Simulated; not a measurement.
Ta2Co: competing structures

All numbers below come from an electronic-structure code, DFT r2SCAN, scalar-relativistic, plane waves, PAW. All cells share a 500 eV cutoff and Γ-centred k meshes spaced at most 0.3 Å⁻¹ (0.19 for metals, 2π included).

These are static lattice energies at zero pressure. Only the structures computed here compete, so a lower one can exist. The k mesh leaves about 4 meV/atom of noise in metals. Spin–orbit coupling is left out. The magnetic state reached may not be the lowest. Magnetic atoms first started from parallel or listed moments, and other orders weren't tried. A dash marks a run without spin. The functional can misorder magnetic and non-magnetic phases.

```
#            started from       space group  atoms  V (Å³/atom)  ΔE (meV/atom)  gap on mesh (eV)  net m per atom / largest site m (μB)
1           database cell  I4/mcm (No. 140)      6         15.3              0              0.00                                     -
2           fluorite type   Fm-3m (No. 225)      3         17.2            493              0.00                           0.37 / 0.99
3      AlB2 type, changed  P6/mmm (No. 191)      3         16.3            727              0.00                           1.01 / 2.13
4  cubic Laves (C15) type   Fd-3m (No. 227)      6         17.4            977              0.00                           0.52 / 1.96
```

The lowest structure: Space group I4/mcm (No. 140), tetragonal, a = 6.080 Å, c = 4.966 Å. Ta is coordinated by 4 Co at 2.60 Å, 3 Ta at 2.78–2.91 Å and 8 Ta at 3.17–3.23 Å; Co is coordinated by 2 Co at 2.48 Å and 8 Ta at 2.60 Å. Its energy against the elements is -0.18 eV/atom. The zero of energy is the lowest elemental structures computed at the same level; no fitted shifts are applied.

```xyz
6
Lattice="-3.0399 3.0399 2.4829 3.0399 -3.0399 2.4829 3.0399 3.0399 -2.4829" Properties=species:S:1:pos:R:3 pbc="T T T"
Ta    4.0214    0.9815    0.0000
Ta    2.0584    0.9815    2.4829
Ta    0.9815    2.0584    0.0000
Ta   -0.9815    2.0584    2.4829
Co    0.0000    0.0000    3.7244
Co    0.0000    0.0000    1.2415
```

The second: Space group Fm-3m (No. 225), cubic, a = 5.915 Å. Ta has 4 Co at 2.56 Å and 6 Ta at 2.96 Å; around Co lie 8 Ta at 2.56 Å.

Cost: 8 of the runs behind this needed 8.1 s to 8.4 min of wall time each (median 80 s), on 1 to 4 threads of various Arm Neoverse and Intel Xeon processors (where recorded). Launch command of the longest: `dft run input.yaml --threads 1 --pin off --max-ram 2560MiB --backend cpu --events-out ev --progress --plain --runs-dir out`. Some hosts were shared with other jobs. The program was a development build.
